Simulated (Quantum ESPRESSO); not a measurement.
**CuO (Tenorite) under changes of volume**

One of the cells (10.163 Å³/atom); the others are scaled copies at fixed shape and fractional positions:

```
CELL_PARAMETERS angstrom
2.34465 -1.71340 0.00000
2.34465 1.71340 0.00000
-0.86055 0.00000 5.05944
ATOMIC_POSITIONS crystal
Cu 0.49680 0.00320 0.50000
Cu 0.00320 0.49680 0.00000
O 0.40560 0.57140 0.75370
O 0.57140 0.40560 0.25370
```

```yaml
Program: Quantum ESPRESSO 7.5
Functional: LDA
Potentials_or_basis: GBRV 1.5 LDA
Cutoff: 762 eV
Density_cutoff: 6095 eV
k_mesh: 8 × 8 × 4
Occupations: fermi-dirac, width 0.05 eV
Spin: no spin polarisation
```

| volume (Å³/atom) | energy over the lowest point (meV/atom) | pressure (GPa) |
| --- | --- | --- |
| 9.553 | 1.94 | 3.3 |
| 9.756 | 0.00 | -1.2 |
| 9.959 | ? | ? |
| 10.163 | 11.65 | -8.8 |
| 10.366 | 24.10 | -11.9 |
| 10.569 | 40.33 | -14.6 |
| 10.772 | 59.89 | -17.1 |

What does the run at 9.959 Å³/atom give?

Energy over the lowest point 3.44 meV/atom; pressure -5.2 GPa.

Worked out: A Birch-Murnaghan fit of order 3 (a polynomial in V^(-2/3)) to the other rows has its minimum at 9.72 Å³/atom with B0 = V·E''(V) = 206 GPa and B' = 4.6 at fixed shape and positions, which overstates the stiffness. It gives 3.41 meV/atom at 9.959 Å³/atom, against the run's 3.44, and -dE/dV = -4.7 GPa, against -5.2.

Energies are extrapolated to zero smearing.

Caveats: the run has no spin polarisation.

Time and hardware: 7 timed runs behind this (LDA single point; inputs of 4 atoms) took 38 to 67 s of wall time each (median 57 s), on 2 MPI ranks of Intel Xeon Platinum 8259CL (Skylake/Cascade Lake). Launch command: `OMP_NUM_THREADS=1 mpirun -n 2 pw.x -nk 2 -in pw.in > pw.out`. The hosts were shared, so the times are rough.
